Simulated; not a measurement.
Set up this calculation, as the native input.

| Property | Result |
| --- | --- |
| Task | band structure |
| Functional | RPBE |
| Potentials or basis | all-electron LAPW, scalar-relativistic |
| Cutoff | 244 eV (chosen from the basis error) |
| Basis error allowed | 0.001 eV/atom |
| k mesh | 8 × 8 × 8 |
| Occupations | fermi-dirac, width 0.05 eV |
| Spin | no spin polarisation |

Crystal: LuAs.

```
Lu As
1.0
     0.00000    2.83819    2.83819
     2.83819    0.00000    2.83819
     2.83819    2.83819    0.00000
Lu As
1 1
Direct
  0.50000 0.50000 0.50000
  0.00000 0.00000 0.00000
```

The cell is a database's computed one.

The input as run:

input.yaml

```yaml
crystal:
  lattice:
    - [0.0, 2.838190747, 2.838190747]
    - [2.838190747, 0.0, 2.838190747]
    - [2.838190747, 2.838190747, 0.0]
  atoms:
    - { symbol: Lu, position: [0.5, 0.5, 0.5] }
    - { symbol: As, position: [0.0, 0.0, 0.0] }
kpoints:
  mp_grid: { grid: [8, 8, 8] }
  band_path:
    path:
      - [0.0, 0.0, 0.0]
      - [0.5, 0.0, 0.5]
      - [0.5, 0.25, 0.75]
      - [0.375, 0.375, 0.75]
      - [0.0, 0.0, 0.0]
      - [0.5, 0.5, 0.5]
      - [0.625, 0.25, 0.625]
      - [0.5, 0.25, 0.75]
    npoints: 6
scf:
  occupations: { method: fermi_dirac, width: 0.05 }
hamiltonian:
  xc: rpbe
  pseudopotentials: { kind: all_electron, lapw: { basis_error: 0.001 } }
output:
  forces: true
  stress: true
  eigenvalues: true
```

Potentials or basis: all-electron LAPW, scalar-relativistic.

The run is started by

```console
$ dft run input.yaml --threads 1 --pin off --max-ram 3072MiB --backend cpu --events-out ev --progress --plain --runs-dir out
```

Results of the run:

- Pressure: 3.3 GPa
- Band gap along the path: none (metal or under the smearing width)

Caveat: spin-orbit coupling is left out, which moves the levels of the heavy elements.

Wall time 9.7 s on 1 thread of Intel(R) Xeon(R) Platinum 8488C (Sapphire Rapids), with other jobs on the host, peak memory 0.37 GiB.
